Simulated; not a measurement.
# GaAs (P1): convergence with wavefunction cutoff

Aim: find how far wavefunction cutoff must go before the results for GaAs settle, at r2SCAN. This setting moves, with any that are tied to it; all else stays.

All numbers are computed with an electronic-structure code; they aren't measurements. Logs are shortened: lines on timing, memory, paths and dates and some standing lists are left out, and cuts for length are marked.

## 1. The cell of the first run

The typed cell holds 2 atoms: a = 2.675 Å, b = 5.269 Å, c = 2.822 Å, α = 90.00°, β = 90.00°, γ = 90.00°.

The cell comes from a database or a generator and needn't be the stable form of this composition.

The cell isn't the ideal one: atoms moved at random, drawn with an rms of 0.05 Å.

## 2. With wavefunction cutoff 200 eV

Contents of input.yaml:

```yaml
crystal:
  lattice:
    - [2.675063, 0.0, 0.0]
    - [0.0, 5.269478, 0.0]
    - [0.0, 0.0, 2.8221]
  atoms:
    - { symbol: As, position: [-0.000176, 0.006376, -0.003754] }
    - { symbol: Ga, position: [-0.026972, 0.501687, 0.645821] }
hamiltonian:
  xc: r2scan
  pseudopotentials: { kind: paw }
kpoints:
  mp_grid: { grid: [7, 4, 7] }
scf:
  occupations: { method: cold, width: 0.1 }
output:
  forces: true
  stress: true
  eigenvalues: true
basis:
  ecutwfc: "200 eV"
```

Potentials or basis: built-in PAW.

Command:

```sh
$ dft run input.yaml --threads 2 --pin off --max-ram 5632MiB --backend cpu --events-out ev --progress --plain --runs-dir out
```

Run time: 2.8 s. Hardware: 2 threads of Arm Neoverse V2, shared host; peak memory 0.32 GiB.

Results:

```
Free energy            : -8641.0423 eV
Pressure               : -3.0 GPa
Largest force          : 0.139 eV/Å
Band gap on the k mesh : none (metal or under the smearing width)
```

## 3. With wavefunction cutoff 250 eV

input.yaml: that of step 2 with these lines changed.

```diff
@@ -20,2 +20,2 @@
 basis:
-  ecutwfc: "200 eV"
+  ecutwfc: "250 eV"
```

Potentials or basis: built-in PAW.

Command:

```sh
$ dft run input.yaml --threads 2 --pin off --max-ram 5632MiB --backend cpu --events-out ev --progress --plain --runs-dir out
```

Wall time 3.1 s (2 threads of Arm Neoverse V2, shared host); peak memory 0.35 GiB.

Results:

```yaml
Free_energy: -8652.4545 eV
Pressure: -0.9 GPa
Largest_force: 0.042 eV/Å
Band_gap_on_the_k_mesh: none (metal or under the smearing width)
```

## 4. With wavefunction cutoff 300 eV

input.yaml: that of step 3 with these lines changed.

```diff
@@ -20,2 +20,2 @@
 basis:
-  ecutwfc: "250 eV"
+  ecutwfc: "300 eV"
```

Command:

```sh
$ dft run input.yaml --threads 2 --pin off --max-ram 5632MiB --backend cpu --events-out ev --progress --plain --runs-dir out
```

It took 3.4 s on 2 threads of Arm Neoverse V2, shared host; peak memory 0.37 GiB.

What came out:

```yaml
Free_energy: -8654.3119 eV
Pressure: -2.0 GPa
Largest_force: 0.068 eV/Å
Band_gap_on_the_k_mesh: none (metal or under the smearing width)
```

## 5. With wavefunction cutoff 350 eV

input.yaml: that of step 4 with these lines changed.

```diff
@@ -20,2 +20,2 @@
 basis:
-  ecutwfc: "300 eV"
+  ecutwfc: "350 eV"
```

Command:

```sh
$ dft run input.yaml --threads 2 --pin off --max-ram 5632MiB --backend cpu --events-out ev --progress --plain --runs-dir out
```

Run time: 5.1 s. Hardware: 2 threads of Arm Neoverse V2, shared host; peak memory 0.4 GiB.

Results:

```yaml
Free_energy: -8654.4782 eV
Pressure: -2.1 GPa
Largest_force: 0.075 eV/Å
Band_gap_on_the_k_mesh: none (metal or under the smearing width)
```

## 6. With wavefunction cutoff 400 eV

input.yaml: that of step 5 with these lines changed.

```diff
@@ -20,2 +20,2 @@
 basis:
-  ecutwfc: "350 eV"
+  ecutwfc: "400 eV"
```

Potentials or basis: built-in PAW.

Command:

```sh
$ dft run input.yaml --threads 2 --pin off --max-ram 5632MiB --backend cpu --events-out ev --progress --plain --runs-dir out
```

It took 5.5 s on 2 threads of Arm Neoverse V2, shared host; peak memory 0.41 GiB.

It converged, with:

```yaml
Free_energy: -8654.4858 eV
Pressure: -2.1 GPa
Largest_force: 0.075 eV/Å
Band_gap_on_the_k_mesh: none (metal or under the smearing width)
```

## 7. With wavefunction cutoff 450 eV

input.yaml: that of step 6 with these lines changed.

```diff
@@ -20,2 +20,2 @@
 basis:
-  ecutwfc: "400 eV"
+  ecutwfc: "450 eV"
```

Command:

```sh
$ dft run input.yaml --threads 2 --pin off --max-ram 5632MiB --backend cpu --events-out ev --progress --plain --runs-dir out
```

Wall time 6.2 s (2 threads of Arm Neoverse V2, shared host); peak memory 0.44 GiB.

It converged, with:

```yaml
Free_energy: -8654.4888 eV
Pressure: -2.2 GPa
Largest_force: 0.075 eV/Å
Band_gap_on_the_k_mesh: none (metal or under the smearing width)
```

## 8. With wavefunction cutoff 500 eV

input.yaml: that of step 7 with these lines changed.

```diff
@@ -20,2 +20,2 @@
 basis:
-  ecutwfc: "450 eV"
+  ecutwfc: "500 eV"
```

Command:

```sh
$ dft run input.yaml --threads 2 --pin off --max-ram 5632MiB --backend cpu --events-out ev --progress --plain --runs-dir out
```

Wall time 7.2 s (2 threads of Arm Neoverse V2, shared host); peak memory 0.47 GiB.

It converged, with:

* Free energy: -8654.4911 eV
* Pressure: -2.2 GPa
* Largest force: 0.075 eV/Å
* Band gap on the k mesh: none (metal or under the smearing width)

## 9. With wavefunction cutoff 600 eV

input.yaml: that of step 8 with these lines changed.

```diff
@@ -20,2 +20,2 @@
 basis:
-  ecutwfc: "500 eV"
+  ecutwfc: "600 eV"
```

Potentials or basis: built-in PAW.

Command:

```sh
$ dft run input.yaml --threads 2 --pin off --max-ram 5632MiB --backend cpu --events-out ev --progress --plain --runs-dir out
```

Run time: 9.8 s. Hardware: 2 threads of Arm Neoverse V2, shared host; peak memory 0.53 GiB.

Results (log left out):

```
Free energy            : -8654.4924 eV
Pressure               : -2.2 GPa
Largest force          : 0.075 eV/Å
Band gap on the k mesh : none (metal or under the smearing width)
```

## 10. With wavefunction cutoff 800 eV

input.yaml: that of step 9 with these lines changed.

```diff
@@ -20,2 +20,2 @@
 basis:
-  ecutwfc: "600 eV"
+  ecutwfc: "800 eV"
```

Potentials or basis: built-in PAW.

Command:

```sh
$ dft run input.yaml --threads 2 --pin off --max-ram 5632MiB --backend cpu --events-out ev --progress --plain --runs-dir out
```

What it wrote:

```text
Warning: RAYON_NUM_THREADS=2 ignored (pool sized by the plan → 2); use --threads N
Engine: dft, aarch64-unknown-linux-gnu
Pseudopotentials: kind: paw
Pseudopotential: As, paw, valence charge 15, recommended cutoff 500 eV (meta_gga), As.paw
Pseudopotential: Ga, paw, valence charge 13, recommended cutoff 500 eV (meta_gga), Ga.paw
Functional definition: r2SCAN
  parameter k0 = 0.174
  parameter k1 = 0.065
  parameter a1 = 4.9479
  exchange = r2scan_x(k0 = k0, k1 = k1, a1 = a1)
  correlation = r2scan_c
Crystal: 2 atoms, lattice volume = 39.781 Å³
Basis set: ecut = 800 eV, 2049 PW (Γ), exchange–correlation on 100×200×108 points (64 copies of the dense FFT grid, shifted against one another)
Bands: 18, of which v1, the nominal top of the filled ones, is band 14 counted from 1 (13 counted from 0)
Symmetry: 1 space group operations
Space group: P1 (ITA 1), of the structure as read, at distance tolerance 3.4e-5 Å
k-points: 99 of 196 (time reversal used)
Non-local potential: As, projectors of the file, l = 0: 2, l = 1: 2, l = 2: 3, l = 3: 1
Non-local potential: Ga, projectors of the file, l = 0: 2, l = 1: 2, l = 2: 3, l = 3: 1
PAW form: soft (Blöchl's): semilocal exchange-correlation on the pseudo side does not see the compensation charge
PAW frozen core: As, regenerated for the run's functional (the file was generated under x = pbe(κ = 0.804, μ = 0.2195149727645171), c = pbe(β = 0.06672455060314922))
PAW frozen core: Ga, regenerated for the run's functional (the file was generated under x = pbe(κ = 0.804, μ = 0.2195149727645171), c = pbe(β = 0.06672455060314922))
PAW one-centre angular grid: As, 590 points (default); XC on 160 Gauss nodes
PAW one-centre angular grid: Ga, 590 points (default); XC on 160 Gauss nodes
Initial density: superposition of atomic densities (neutral atoms: chi_scale 0, normalization atom), corrected by the library's trained network
Initial wavefunctions: pseudopotential atomic-orbital guess
Functional: x = r2scan, c = r2scan; τ floored in thin density (d = 2e-4 eV/Å³)
SCF iter   1: F=—  HF=-8654.475535 eV  |F-HF|=—  |Δ(HF+E_count)|=         —  Δρ=7.27e-3  dr2=1.17e-2  dr2_τ=1.13e-3  ethr=1.77e-3  ⟨swp⟩=5.3  Hψ=9383  notcnv=0
preconditioner: auto → Kerker (q_TF=auto, 2.573 Å⁻¹)  [metal: Δε(μ)=0.038 eV  Ē_g=15.890 eV  σ=0.100 eV  W_gap=0.25  n_scr=12 (ndim 8)  ℏωp=25.0 eV  f_vac=0.000  D(μ)=1.94/eV (n_scr^D=16)]
SCF iter   2: F=—  HF=-8654.492136 eV  |F-HF|=—  |Δ(HF+E_count)|=   1.66e-2  S|Δr|=    0.00e0  Δρ=2.91e-3  dr2=2.91e-3  dr2_τ=3.05e-5  ethr=4.16e-5  ⟨swp⟩=2.0  Hψ=4337  notcnv=0  defer=21
SCF iter   3: F=—  HF=-8654.492600 eV  |F-HF|=—  |Δ(HF+E_count)|=   4.64e-4  S|Δr|=    0.00e0  Δρ=2.05e-3  dr2=1.53e-3  dr2_τ=7.81e-6  ethr=1.04e-5  ⟨swp⟩=2.0  Hψ=2635  notcnv=0  defer=21
SCF iter   4: F=—  HF=-8654.492907 eV  |F-HF|=—  |Δ(HF+E_count)|=   3.07e-4  S|Δr|=    0.00e0  Δρ=5.19e-4  dr2=9.66e-5  dr2_τ=8.25e-7  ethr=5.46e-6  ⟨swp⟩=2.5  Hψ=2440  notcnv=0  defer=21
SCF iter   5: F=—  HF=-8654.492937 eV  |F-HF|=—  |Δ(HF+E_count)|=   2.95e-5  S|Δr|=    0.00e0  Δρ=2.14e-4  dr2=2.06e-5  dr2_τ=1.55e-7  ethr=3.45e-7  ⟨swp⟩=2.0  Hψ=3148  notcnv=0  defer=21
SCF iter   6: F=—  HF=-8654.492939 eV  |F-HF|=—  |Δ(HF+E_count)|=   2.52e-6  S|Δr|=    0.00e0  Δρ=6.08e-5  dr2=1.91e-6  dr2_τ=4.86e-8  ethr=7.36e-8  ⟨swp⟩=2.0  Hψ=3147  notcnv=0  defer=21
SCF iter   7: F=—  HF=-8654.492940 eV  |F-HF|=—  |Δ(HF+E_count)|=   7.16e-7  S|Δr|=    0.00e0  Δρ=2.13e-5  dr2=1.98e-7  dr2_τ=1.80e-9  ethr=6.83e-9  ⟨swp⟩=2.0  Hψ=3153  notcnv=0  defer=21
SCF iter   8: F=-8654.492940 eV  HF=-8654.492940 eV  |F-HF|=7.11e-9  |Δ(HF+E_count)|=   1.50e-7  S|Δr|=    0.00e0  Δρ=7.81e-6  dr2=3.34e-8  dr2_τ=1.71e-10  ethr=3.57e-10  ⟨swp⟩=7.2  Hψ=9667  notcnv=0
SCF 1 converged in 8 iterations: F = -8654.492940 eV  dr2 = 3.34e-8
SCF converged after 8 iterations
Stability not checked: this state was not tested for a lower state beside it, because cold or Methfessel-Paxton smearing, or corrected tetrahedra, fill the levels in a way that the test cannot read (fill_not_monotonic; see scf.lower_state_search)
Free energy (F): -8654.492940 eV
Harris-Foulkes:  -8654.492940 eV  (|F-HF|=7.11e-9)
Internal energy: -8654.491777 eV  (E = F + TS)
E sigma→0 (E₀):  -8654.492552 eV
Entropy (-TS):   -0.001164 eV (-0.582 meV/atom)
Fermi energy:    10.039445 eV
Step filling:    the computed levels leave a gap of 0.0152 eV = 0.2 smearing widths at the electron count; against every level under it full and every level over it empty, smearing changes F+E_penalty+E_count by -0.097 meV and its σ→0 estimate by +0.291 meV
--- Per-component energies (eV) ---
  E_band       = -282.587989
  E_kinetic    = 216.013221
  E_local      = -3404.993366  (includes V_loc(G=0)·N_el)
  E_nonlocal   = -245.649042
  E_hartree    = 1743.311679
  E_xc         = -136.183303
  E_vxc        = -143.624271  (∫ρ·V_xc dr)
  E_paw        = -3847.941367  (= ΣΔE_a)
  E_vpaw       = -198.716731  (= ΣTr[D̂ρ^β])
  E_aug_tail   = -0.000004  (compensation charges beyond the density's cutoff)
  E_vtau       = 7.756987  (kinetic-family band-sum trace: ∫τ·v_τ [+ j·A + Jᵃ·Aᵃ] dr)
  E_ewald      = -2976.939117
  E_core_change = -2.110478  (= ΣΔE_core)
  E_smearing   = -0.001164  (= −TS)
  E_closure    = -0.000000  (closes the sum)
  Σ components = -8654.492940   (vs F -8654.492940, Δ=0.00e0)
--- Forces (eV/Å), atoms counted from 1 ---
  atom   1  As    -0.03740912    -0.01930094    -0.06197342
  atom   2  Ga     0.03740241     0.01928583     0.06197144
  max |Σ_I F_I| component: 1.51e-5 eV/Å
--- Stress (GPa, compression-positive) ---
        0.042778       0.015401      -0.003082
        0.015401      -1.798171      -0.004899
       -0.003082      -0.004899      -4.718877
  P = ⅓ Tr σ = -2.1581 GPa (-21.581 kbar)
--- Band table (eV; the first three rows and the last of 99) ---
  k-point 0: bands = ["-26.7084", "-26.6122", "-26.6044", "-26.5882", "-26.5761", "-5.5074", "-5.4299", "-5.1586", "-5.0721", "-5.0021", "-4.2764", "2.1194", "4.3617", "14.0925", "15.9572", "17.4704", "18.3562", "20.5294"]
  k-point 1: bands = ["-26.7007", "-26.6083", "-26.6061", "-26.5924", "-26.5758", "-5.4832", "-5.3772", "-5.1920", "-5.0699", "-5.0213", "-3.9251", "2.4772", "4.7601", "10.9936", "16.2607", "16.7157", "17.0083", "21.2413"]
  k-point 2: bands = ["-26.6863", "-26.6155", "-26.6016", "-26.5914", "-26.5752", "-5.4483", "-5.2650", "-5.2520", "-5.0656", "-5.0634", "-2.9046", "3.4747", "5.8927", "7.1716", "12.5639", "14.7009", "17.0640", "21.5506"]
  k-point 98: bands = ["-26.6405", "-26.6325", "-26.6107", "-26.5891", "-26.5634", "-5.3167", "-5.2821", "-5.2026", "-5.1684", "-5.0383", "-0.5611", "4.7842", "5.0714", "8.7072", "10.4290", "13.8060", "16.3346", "17.8955"]
```

Wall time 16 s (2 threads of Arm Neoverse V2, shared host); peak memory 0.59 GiB.

What came out:

| Property | Result |
| --- | --- |
| Free energy | -8654.4929 eV |
| Pressure | -2.2 GPa |
| Largest force | 0.075 eV/Å |
| Band gap on the k mesh | none (metal or under the smearing width) |

## 11. Summary

| wavefunction cutoff | energy less the tightest run, at zero smearing (meV/atom) | pressure (GPa) | largest force (eV/Å) | SCF cycles | CPU time (s) | peak memory (GiB) |
| --- | --- | --- | --- | --- | --- | --- |
| 200 eV | 6725.31 | -2.96 | 0.139 | 9 | 5.3 | 0.32 |
| 250 eV | 1019.25 | -0.91 | 0.042 | 8 | 6 | 0.35 |
| 300 eV | 90.51 | -1.97 | 0.068 | 8 | 6.6 | 0.37 |
| 350 eV | 7.38 | -2.13 | 0.075 | 8 | 10 | 0.4 |
| 400 eV | 3.55 | -2.15 | 0.075 | 8 | 11 | 0.41 |
| 450 eV | 2.05 | -2.15 | 0.075 | 8 | 12 | 0.44 |
| 500 eV | 0.91 | -2.15 | 0.075 | 8 | 14 | 0.47 |
| 600 eV | 0.26 | -2.16 | 0.075 | 8 | 19 | 0.53 |
| 800 eV | 0.00 | -2.16 | 0.075 | 8 | 32 | 0.59 |

Against the tightest run, the energy stays within 1 meV/atom from 500 eV on; the pressure stays within 0.1 GPa from 350 eV on; the largest force stays within 0.005 eV/Å from 350 eV on. The tightest run that finished is the yardstick and may itself not be fully converged.

Caveats: the PAW data sets come from PBE, with cores solved anew for the run's functional, which leaves a small shift of forces and pressure.
